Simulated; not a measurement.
# LaN: frozen-core PAW against all-electron methods

```xyz
4
Lattice="4.4585 0.0000 0.0000 0.0000 4.4585 0.0000 0.0000 0.0000 3.7561" Properties=species:S:1:pos:R:3 pbc="T T T"
La    2.2292    0.0000    0.9822
La    0.0000    2.2292    2.7739
N     2.2292    2.2292    0.0000
N     0.0000    0.0000    0.0000
```

Atom numbers follow the list: La1, La2, N3, N4.

The cell is the one relaxed in the Materials Project (mp-1018049), not relaxed further here; entries there can be hypothetical.

No spin–orbit coupling, which matters for the heavy atoms here.

Levels of theory: DFT, PBE, PAW with the program's default frozen-core files, scalar-relativistic; DFT, PBE, all-electron PAW with datasets made for the crystal, scalar-relativistic; DFT, PBE, all-electron LAPW, scalar-relativistic.

For PAW: a Γ-centred 7×7×8 k mesh, Fermi–Dirac smearing of 0.01 eV, cutoff 420 eV, no spin polarisation. The crystal-made all-electron datasets (AE datasets) take a cutoff of 300 eV at this cell. LAPW targets a basis error of 1 meV/atom. The runs share mesh, smearing and spin set-up. Plane-wave (PAW) pressures include the program's estimate of the Pulay term.

Stress and pressure are positive in compression.

Spin–orbit coupling is left out, which moves gradients at and beside heavy atoms by some per cent and at worst by a factor of two.

```csv
quantity,PAW,AE datasets,LAPW
pressure (GPa),-0.05,-0.02,-0.02
stress xx (GPa),-0.12,-0.09,-0.09
stress zz (GPa),0.10,0.13,0.13
"force on La1, z (eV/Å)",-0.022,-0.020,-0.020
field gradient Vzz at La1 (10²¹ V/m²),17.63,17.80,–
field gradient Vzz at N3 (10²¹ V/m²),1.80,1.80,–
```

PAW's pressure differs from the LAPW value by -0.03 GPa.

Timing: 3 timed runs behind this (inputs of 4 atoms) took 31 to 77 s of wall time each, on one thread of Arm Neoverse V1. Launch command: `dft run input.yaml --threads 1 --pin off --max-ram 4096MiB --backend cpu --events-out ev --progress --plain --runs-dir out`. The hosts were shared, so the times are rough. The program was a development build.
